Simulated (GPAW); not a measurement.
The system is SnSe.

```
Sn Se
1.0
     0.00000    3.01000    3.01000
     3.01000    0.00000    3.01000
     3.01000    3.01000    0.00000
Sn Se
1 1
Direct
  0.00000 0.00000 0.00000
  0.50000 0.50000 0.50000
```

Measurements of this composition are mostly on another form, of space group No. 62.

* Program: GPAW 26.7.0
* Task: relaxation of cell and atoms
* Functional: BLYP
* Dispersion: D4
* Potentials or basis: PAW data sets generated in the run's folder for this functional
* Cutoff: 600 eV
* Basis: pw
* k mesh: 8 × 8 × 8
* Occupations: fermi-dirac, width 0.05 eV
* Spin: no spin polarisation

At the start: pressure 0.6 GPa; volume 27.27 Å³/atom.

Question: Where does the relaxation end?

Answer: Over 9 steps the energy falls by 36.8 meV/atom and the volume is 29.67 Å³/atom (+8.8 %); space group Fm-3m (No. 225, to 0.05 Å).

The path:
| step | energy change (eV) | largest force (eV/Å) | pressure (GPa) | volume (Å³) |
| --- | --- | --- | --- | --- |
| 1 | 0.0000 | 0.0000 | 0.57 | 54.54 |
| 2 | -0.0004 | 0.0000 | 0.50 | 54.65 |
| 3 | -0.0025 | 0.0000 | 0.40 | 55.56 |
| 4 | -0.0711 | 0.0000 | -1.68 | 59.77 |
| 5 | -0.0061 | 0.0000 | 1.35 | 56.30 |
| 6 | -0.0390 | 0.0000 | 5.64 | 57.77 |
| 7 | -0.0714 | 0.0000 | -1.58 | 59.74 |
| 8 | -0.0735 | 0.0000 | 0.21 | 59.29 |
| 9 | -0.0735 | 0.0000 | -0.03 | 59.34 |

Final structure:
```cif
data_structure
_symmetry_space_group_name_H-M 'P 1'
_symmetry_Int_Tables_number 1
_cell_length_a 4.3781
_cell_length_b 4.3781
_cell_length_c 4.3781
_cell_angle_alpha 60.000
_cell_angle_beta 60.000
_cell_angle_gamma 60.000
_cell_volume 59.34
loop_
_atom_site_label
_atom_site_type_symbol
_atom_site_fract_x
_atom_site_fract_y
_atom_site_fract_z
_atom_site_occupancy
Sn1 Sn 0.00000 0.00000 0.00000 1
Se1 Se 0.50000 0.50000 0.50000 1
```

Caveat: the real-space grid changes only in steps as the cell moves.

The BLYP+D4 cell relaxation behind this (2 atoms in its input) took 3.7 min of wall time on one thread of Arm Neoverse V2. The host was shared with other jobs, which can slow a run.
